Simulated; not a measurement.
Al2O3:

```
CELL_PARAMETERS angstrom
2.39880 1.38495 4.46271
-2.39880 1.38495 4.46271
0.00000 -2.76990 4.46271
ATOMIC_POSITIONS crystal
Al 0.69320 0.69320 0.69320
Al 0.30680 0.30680 0.30680
Al 0.50000 0.50000 0.50000
Al 0.00000 0.00000 0.00000
O 0.10797 0.39604 0.72036
O 0.27964 0.89203 0.60396
O 0.60396 0.27964 0.89203
O 0.39604 0.72036 0.10797
O 0.72036 0.10797 0.39604
O 0.89203 0.60396 0.27964
```

Measurements of this composition are mostly on another form, of space group No. 167.

- Program: an electronic-structure code
- Task: relaxation of cell and atoms
- Functional: RPBE
- Dispersion: D4
- Potentials or basis: built-in PAW
- Cutoff: 420 eV (not typed: the program's choice for these potentials)
- k mesh: 7 × 7 × 7
- Occupations: fermi-dirac, width 0.05 eV
- Spin: no spin polarisation

At the start: volume 8.90 Å³/atom.

Task: Where does the relaxation end?

Result: It ends after 9 steps and the volume is 8.95 Å³/atom (+0.6 %); space group R-3 (No. 148, to 0.05 Å).

The path:
| step | energy change (eV) | largest force (eV/Å) | volume (Å³) |
| --- | --- | --- | --- |
| 1 | 0.0000 | 0.3502 | 88.96 |
| 2 | -0.0148 | 0.1884 | 89.08 |
| 3 | -0.0189 | 0.1556 | 89.46 |
| 4 | -0.0218 | 0.0423 | 89.26 |
| 5 | -0.0214 | 0.0055 | 89.47 |
| 6 | -0.0216 | 0.0009 | 89.44 |
| 7 | -0.0240 | 0.0008 | 89.44 |
| 8 | -0.0239 | 0.0003 | 89.47 |
| 9 | -0.0240 | 0.0003 | 89.47 |

Final structure:
```cif
data_structure
_symmetry_space_group_name_H-M 'P 1'
_symmetry_Int_Tables_number 1
_cell_length_a 5.2534
_cell_length_b 5.2534
_cell_length_c 5.2534
_cell_angle_alpha 54.537
_cell_angle_beta 54.537
_cell_angle_gamma 54.537
_cell_volume 89.47
loop_
_atom_site_label
_atom_site_type_symbol
_atom_site_fract_x
_atom_site_fract_y
_atom_site_fract_z
_atom_site_occupancy
Al1 Al 0.69470 0.69470 0.69470 1
Al2 Al 0.30530 0.30530 0.30530 1
Al3 Al 0.50000 0.50000 0.50000 1
Al4 Al 0.00000 0.00000 0.00000 1
O1 O 0.10781 0.39627 0.72350 1
O2 O 0.27650 0.89219 0.60373 1
O3 O 0.60373 0.27650 0.89219 1
O4 O 0.39627 0.72350 0.10781 1
O5 O 0.72350 0.10781 0.39627 1
O6 O 0.89219 0.60373 0.27650 1
```

Caveat: the plane-wave basis is chosen anew once the cell has moved, so the energies of steps on either side of that aren't comparable; the pressure holds a Pulay correction of +0.7 GPa for the finite cutoff; the PAW data sets come from PBE, with cores solved anew for the run's functional, which leaves a small shift of forces and pressure.

Timing: a run of the RPBE+D4 cell relaxation behind this (10 atoms in its input) took 25 s of wall time on 4 threads of Arm Neoverse V2, with a peak memory of 0.49 GiB. The command was `dft run input.yaml --threads 4 --pin off --max-ram 11264MiB --backend cpu --events-out ev --progress --plain --runs-dir out`. The host was shared, so the time is rough. The program was a development build.
